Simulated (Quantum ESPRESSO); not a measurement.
NaCN under changes of volume

One of the cells (16.645 Å³/atom); the others are scaled copies at fixed shape and fractional positions:

```xyz
3
Lattice="-1.8428 2.8052 2.4149 1.8428 -2.8052 2.4149 1.8428 2.8052 -2.4149" Properties=species:S:1:pos:R:3 pbc="T T T"
Na    0.0000    0.0000    0.0551
N     1.8428    0.0000    1.7988
C     0.0000    2.8052    0.5609
```

The cell comes from a database or a generator and needn't be the stable form of this composition.

* Program: Quantum ESPRESSO 7.5
* Functional: PBE
* Potentials or basis: SSSP 1.3 efficiency PBE
* Cutoff: 816 eV
* Density cutoff: 6531 eV
* k mesh: 9 × 9 × 9
* Occupations: fermi-dirac, width 0.05 eV
* Spin: no spin polarisation

| volume (Å³/atom) | energy over the lowest point (meV/atom) | pressure (GPa) | gap on the mesh (eV) | largest force (eV/Å) |
| --- | --- | --- | --- | --- |
| 15.646 | 16.17 | 5.1 | 5.45 | 2.545 |
| 15.979 | 7.28 | 3.3 | 5.40 | 1.621 |
| 16.312 | 2.00 | 1.6 | 5.35 | 0.756 |
| 16.645 | 0.00 | 0.1 | 5.31 | 0.113 |
| 16.978 | 0.97 | -1.3 | 5.26 | 0.872 |
| 17.311 | 4.64 | -2.5 | 5.22 | 1.584 |
| 17.644 | ? | ? | ? | ? |

Task: What does the run at 17.644 Å³/atom give?

Result: Energy over the lowest point 10.76 meV/atom; pressure -3.6 GPa; gap on the mesh 5.17 eV; largest force 2.250 eV/Å.

Worked out: A Birch-Murnaghan fit of order 3 (a polynomial in V^(-2/3)) to the other rows has its minimum at 16.70 Å³/atom with B0 = V·E''(V) = 71 GPa and B' = 3.9 at fixed shape and positions, which overstates the stiffness. It gives 10.76 meV/atom at 17.644 Å³/atom, against the run's 10.76, and -dE/dV = -3.5 GPa, against -3.6. A straight line through the other rows of the gap, of slope -2.28 eV per unit of ln V, extrapolates to 5.17 eV, against the run's 5.17.

Energies are extrapolated to zero smearing.

Caveats: an odd mesh through Γ misses points on the zone boundary, where band edges often lie; forces of over 1 eV/Å show positions far from the minimum, so gaps and moduli don't describe the material at rest (some runs).

Time and hardware: 7 timed runs behind this (PBE single point; inputs of 3 atoms) took 50 to 58 s of wall time each (median 54 s), on one thread of Intel Xeon Platinum 8488C (Sapphire Rapids). Launch command: `OMP_NUM_THREADS=1 pw.x -in pw.in > pw.out`. The hosts were shared with other jobs, which can slow a run.
